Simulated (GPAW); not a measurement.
Wanted: an ASE script for a GPAW 26.7.0 run.

```yaml
Task: relaxation of cell and atoms
Functional: r2SCAN
Potentials_or_basis: GPAW PAW data sets (gpaw-data 1.2.1)
Cutoff: 600 eV
Basis: pw
k_mesh: 6 × 6 × 3
Occupations: fermi-dirac, width 0.05 eV
Spin: no spin polarisation
Maxiter: 150
Optimizer: FIRE
Fmax: 0.02 eV/Å
Max_steps: 100
Convergence: density=1e-06 energy=1e-06 eigenstates=1e-10
```

The structure of GaP lies in GaP.cif:

```cif
data_GaP
_cell_length_a 3.84171888
_cell_length_b 3.84171888
_cell_length_c 6.33293273
_cell_angle_alpha 90.00000000
_cell_angle_beta 90.00000000
_cell_angle_gamma 120.00000000
_space_group_name_H-M_alt 'P6_3mc'
_space_group_name_Hall 'P 6c -2c'
_space_group_IT_number 186
loop_
_space_group_symop_operation_xyz
'x,y,z'
'x-y,x,z+1/2'
'-y,x-y,z'
'-x,-y,z+1/2'
'-x+y,-x,z'
'y,-x+y,z+1/2'
'y,x,z+1/2'
'x,x-y,z'
'x-y,-y,z+1/2'
'-y,-x,z'
'-x,-x+y,z+1/2'
'-x+y,y,z'
loop_
_atom_site_label
_atom_site_type_symbol
_atom_site_symmetry_multiplicity
_atom_site_Wyckoff_symbol
_atom_site_fract_x
_atom_site_fract_y
_atom_site_fract_z
_atom_site_occupancy
Ga1 Ga 2 b 0.3333333333 0.6666666667 0.0000544900 1
P1 P 2 b 0.3333333333 0.6666666667 0.3739455100 1
```

Measurements of this composition are mostly on another form, of space group No. 216.

One way to write it, as run:

run.py

```python
from ase.filters import FrechetCellFilter
from ase.io import read, write
from ase.optimize import FIRE
from gpaw import GPAW, PW

atoms = read('GaP.cif')

calc = GPAW(mode=PW(600),
            xc='MGGA_X_R2SCAN+MGGA_C_R2SCAN',
            kpts={'size': (6, 6, 3), 'gamma': True},
            occupations={'name': 'fermi-dirac', 'width': 0.05},
            nbands=18,
            convergence={'density': 1e-06, 'energy': 1e-06, 'eigenstates': 1e-10},
            maxiter=150,
            txt='gpaw.txt')
atoms.calc = calc
opt = FIRE(FrechetCellFilter(atoms), trajectory='relax.traj', logfile='-')
done = opt.run(fmax=0.02, steps=100)
calc.write('gs.gpw')
write('result.traj', atoms)
print('Converged:', done)
print('Cell:', atoms.cell.cellpar().round(4))
print('Volume:', round(atoms.get_volume(), 4))
print(atoms.get_scaled_positions().round(5))
```

Potentials or basis: GPAW PAW data sets (gpaw-data 1.2.1), pw.

Launch:

```bash
$ OMP_NUM_THREADS=1 python run.py
```

Results of the run:

```yaml
Relaxed_volume: 20.59 Å³/atom
Relaxed_cell: a = 3.864 Å, b = 3.864 Å, c = 6.369 Å, α = 90.00°, β = 90.00°, γ = 120.00°
Space_group_after_relaxing_to_0.05_Å: P6_3mc (No. 186)
Energy_gained_by_relaxing: 1.6 meV/atom
Ionic_steps: 6
Pressure_after_relaxing: -0.1 GPa
Largest_force_after_relaxing: 0.008 eV/Å
Band_gap_on_the_k_mesh: 1.73 eV, direct
```

Caveat: the data sets keep Ga 3d, Li 1s and Be 1s frozen, and some such compounds lay over 1.5 % in volume off other programs; the real-space grid changes only in steps as the cell moves; the PAW data sets were made with another functional, which shifts forces and pressure a little; an odd mesh through Γ misses points on the zone boundary, where band edges often lie.

Run time: 8 min on 1 thread of Arm Neoverse V1, on a shared host, peak memory 0.52 GiB.
